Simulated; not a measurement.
Input and command of a calculation (plane waves; scalar-relativistic PAW potentials unless the input names others):

```yaml
crystal:
  lattice:
    - [0.0, -2.7648615998, -2.7648615998]
    - [0.0, 2.7648615998, -2.7648615998]
    - [5.5297231997, 0.0, 0.0]
  atoms:
    - { symbol: "Y", position: [0.5, 0.5, 0.0] }
    - { symbol: "Y", position: [0.0, 0.0, 0.5] }
    - { symbol: S, position: [0.5, 0.5, 0.5] }
    - { symbol: S, position: [0.0, 0.0, 0.0] }
basis:
  ecutwfc: "450 eV"
kpoints:
  mp_grid: { grid: [10, 10, 6] }
hamiltonian:
  xc: pbe
scf:
  occupations: { method: tetrahedron_uncorrected }
output:
  forces: true
  eigenvalues: true
  stress: true
```

```bash
dft run input.yaml --threads 1 --pin off --max-ram 2560MiB --backend cpu --events-out ev --progress --plain --runs-dir out
```

Abridged log:
```
Basis set: ecut = 450 eV, 1875 PW (Γ), exchange–correlation on 60×60×80 points (8 copies of the dense FFT grid, shifted against one another)
Bands: 21, of which v1, the nominal top of the filled ones, is band 17 counted from 1 (16 counted from 0)
Symmetry: 32 space group operations
k-points: 84 of 600
SCF iter   1: F=—  HF=-9509.454251 eV  |F-HF|=—  |Δ(HF+E_count)|=         —  Δρ=5.94e-4  dr2=1.89e-4  ethr=1.77e-3  ⟨swp⟩=7.1  Hψ=8404  notcnv=0
SCF iter   2: F=—  HF=-9509.452371 eV  |F-HF|=—  |Δ(HF+E_count)|=   1.88e-3  Δρ=3.56e-4  dr2=8.11e-5  ethr=5.55e-7  ⟨swp⟩=3.1  Hψ=4755  notcnv=0  defer=4
SCF iter   3: F=—  HF=-9509.452558 eV  |F-HF|=—  |Δ(HF+E_count)|=   1.87e-4  Δρ=8.67e-5  dr2=3.73e-6  ethr=2.39e-7  ⟨swp⟩=2.8  Hψ=3697  notcnv=0  defer=4
SCF iter   4: F=—  HF=-9509.452560 eV  |F-HF|=—  |Δ(HF+E_count)|=   1.52e-6  Δρ=4.25e-5  dr2=9.76e-7  ethr=1.10e-8  ⟨swp⟩=2.0  Hψ=2004  notcnv=0  defer=5
SCF iter   5: F=-9509.452561 eV  HF=-9509.452561 eV  |F-HF|=1.94e-9  |Δ(HF+E_count)|=   6.59e-7  Δρ=6.62e-6  dr2=3.16e-8  ethr=2.87e-9  ⟨swp⟩=2.5  Hψ=3347  notcnv=0  defer=4
SCF iter   6: F=-9509.452561 eV  HF=-9509.452561 eV  |F-HF|=7.06e-10  |Δ(HF+E_count)|=   5.40e-9  Δρ=1.50e-6  dr2=2.10e-9  ethr=9.29e-11  ⟨swp⟩=2.1  Hψ=6501  notcnv=0
SCF 1 converged in 6 iterations: F = -9509.452561 eV  dr2 = 2.10e-9
SCF converged after 6 iterations
Free energy (F): -9509.452561 eV
Harris-Foulkes:  -9509.452561 eV  (|F-HF|=7.06e-10)
Internal energy: -9509.451629 eV  (E = F + TS)
E sigma→0 (E₀):  -9509.452561 eV
Entropy (-TS):   -0.000932 eV (-0.233 meV/atom)
Fermi energy:    12.227893 eV
--- Forces (eV/Å), atoms counted from 1 ---
  atom   1  Y      0.00000000     0.00000000     0.00000000
  atom   2  Y      0.00000000     0.00000000     0.00000000
  atom   3  S      0.00000000     0.00000000     0.00000000
  atom   4  S      0.00000000     0.00000000     0.00000000
--- Stress (GPa, compression-positive) ---
        0.402483       0.000000       0.000000
        0.000000       0.243056       0.000000
        0.000000       0.000000       0.243056
  P = ⅓ Tr σ = 0.2962 GPa (2.962 kbar)
```

Apart from outputs and empty bands, the input differs from a reference run on usual settings in basis.ecutwfc: 420 → "450 eV"; scf.occupations.width: 0.15 → not typed; scf.occupations.method: "gaussian" → "tetrahedron_uncorrected". The reference, at the same geometry, gave pressure 0.01 GPa, largest force 0.000 eV/Å, no gap on the mesh. This run converged in 6 SCF iterations (reference: 6) with an energy at zero smearing 31.28 meV/atom above the reference's, pressure 0.30 GPa, largest force 0.000 eV/Å, no gap on the mesh.

It took 9.2 s on 1 thread of Arm Neoverse V1, on a shared host, peak memory 0.4 GiB.